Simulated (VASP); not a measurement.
Set up this calculation in VASP 6.6.1, as the native input.

* Task: relaxation of cell and atoms
* Functional: r2SCAN
* Potentials or basis: VASP PAW PBE potentials, release 64 (Hg, S)
* Cutoff: 600 eV
* k mesh: 9 × 9 × 3
* Occupations: gaussian, width 0.03 eV
* Spin: no spin polarisation
* Further INCAR settings: ALGO = Normal; EDIFF = 1e-06; IBRION = 2; EDIFFG = -0.01; NSW = 90; ISIF = 3

The structure of HgS lies in POSCAR:

```
HgS
1.0
    4.1450000000      0.0000000000      0.0000000000
   -2.0725000000      3.5896752987      0.0000000000
    0.0000000000      0.0000000000      9.4960000000
Hg S
3 3
Direct
    0.7198000000      0.0000000000      0.6666666667
    0.0000000000      0.7198000000      0.3333333333
    0.2802000000      0.2802000000      0.0000000000
    0.4889000000      0.0000000000      0.1666666667
    0.0000000000      0.4889000000      0.8333333333
    0.5111000000      0.5111000000      0.5000000000
```

Measurements of this composition are mostly on another form, of space group No. 152.

The input as run:

INCAR

```
SYSTEM = HgS
PREC = Accurate
ENCUT = 600
EDIFF = 1E-6
ISMEAR = 0
SIGMA = 0.03
LREAL = .False.
LASPH = .True.
NELM = 80
ALGO = Normal
ISIF = 3
LWAVE = .False.
LCHARG = .False.
METAGGA = R2SCAN
LMIXTAU = .True.
IBRION = 2
NSW = 90
EDIFFG = -0.01
KPAR = 2
```

KPOINTS

```
Automatic mesh
0
Gamma
  9 9 3
  0 0 0
```

Potentials or basis: VASP PAW PBE potentials, release 64 (Hg, S).

Launch:

```console
$ cat potpaw_PBE.64/Hg/POTCAR potpaw_PBE.64/S/POTCAR > POTCAR
$ mpirun -np 2 vasp_std > vasp.out
```

Results of the run:

The relaxed volume is 25.40 Å³/atom. The relaxed cell is a = 4.274 Å, b = 4.274 Å, c = 9.634 Å, α = 90.00°, β = 90.00°, γ = 120.00° and the space group after relaxing (to 0.05 Å) is P3_221 (No. 154). The energy gained by relaxing is 11.7 meV/atom and the ionic steps are 17. The pressure after relaxing is 0.0 GPa. The largest force after relaxing is 0.004 eV/Å and the band gap on the k mesh is 1.88 eV, indirect (least direct gap 1.90 eV).

Caveat: the PAW data sets were made with another functional, which shifts forces and pressure a little; spin-orbit coupling is left out, which moves the levels of the heavy elements; an odd mesh through Γ misses points on the zone boundary, where band edges often lie.

Run time: 34 min on 2 MPI ranks on Intel(R) Xeon(R) 6975P-C (Granite Rapids), with other jobs on the host, peak memory 0.45 GiB a rank.
